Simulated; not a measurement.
# ZnSe, one cell by several methods

```xyz
2
Lattice="0.0567 2.8621 2.8621 2.8621 0.0567 2.8621 2.8621 2.8621 0.0567" Properties=species:S:1:pos:R:3 pbc="T T T"
Zn    0.0000    0.0000    0.0000
Se    4.3357    4.3357    4.3357
```

Atom numbers follow the list: Zn1, Se2.

Conventional cell: a = 3.968 Å, b = 3.968 Å, c = 10.013 Å, α = 90.00°, β = 90.00°, γ = 120.00°. Zn (atom 1) has 4 Se at 2.44 to 2.50 Å as nearest neighbours. Se (atom 2) is surrounded by 4 Zn at 2.44 to 2.50 Å.

The cell comes from COD entry 9008857, which wasn't checked; take it as a given geometry. The listed cell was then made from it by scaling, straining or moving an atom.

All numbers are computed: DFT, LDA, PAW with the program's default frozen-core files, scalar-relativistic; DFT, LDA, all-electron PAW with datasets made for the crystal, scalar-relativistic; DFT, LDA, all-electron LAPW, scalar-relativistic.

For PAW: a Γ-centred 8×8×8 k mesh, Fermi–Dirac smearing of 0.03 eV, cutoff 420 eV, no spin polarisation; the PAW files were made with PBE, and the program remakes their frozen cores for this functional. The crystal-made all-electron datasets (AE datasets) take a cutoff of 220 eV at this cell. LAPW targets a basis error of 1 meV/atom. The runs share mesh, smearing and spin set-up. Plane-wave (PAW) pressures include the program's estimate of the Pulay term.

Stress and pressure are positive in compression.

The change that made this cell: equal xy, yz and zx engineering shear strains of +2 %.

```json
{"quantity": "pressure (GPa)", "PAW": "-3.28", "AE datasets": "-3.27", "LAPW": "-3.26"}
{"quantity": "stress yz (GPa)", "PAW": "-1.03", "AE datasets": "-1.03", "LAPW": "-1.03"}
{"quantity": "stress xz (GPa)", "PAW": "-1.03", "AE datasets": "-1.03", "LAPW": "-1.03"}
{"quantity": "stress xy (GPa)", "PAW": "-1.03", "AE datasets": "-1.03", "LAPW": "-1.03"}
{"quantity": "force on Zn1, z (eV/Å)", "PAW": "-0.075", "AE datasets": "-0.075", "LAPW": "-0.075"}
{"quantity": "force on Se2, x (eV/Å)", "PAW": "0.075", "AE datasets": "0.075", "LAPW": "0.075"}
{"quantity": "band gap (eV)", "PAW": "0.992", "AE datasets": "0.992", "LAPW": "0.992"}
{"quantity": "field gradient Vzz at Zn1 (10²¹ V/m²)", "PAW": "1.12", "AE datasets": "1.12", "LAPW": "–"}
{"quantity": "field gradient Vzz at Se2 (10²¹ V/m²)", "PAW": "1.31", "AE datasets": "1.32", "LAPW": "–"}
```

Cost: 3 timed runs behind this (inputs of 2 atoms) took 6.6 to 41 s of wall time each, on one thread of Arm Neoverse V1. Launch command: `dft run input.yaml --threads 1 --pin off --max-ram 3072MiB --backend cpu --events-out ev --progress --plain --runs-dir out`. The hosts were shared with other jobs. The program was a development build.
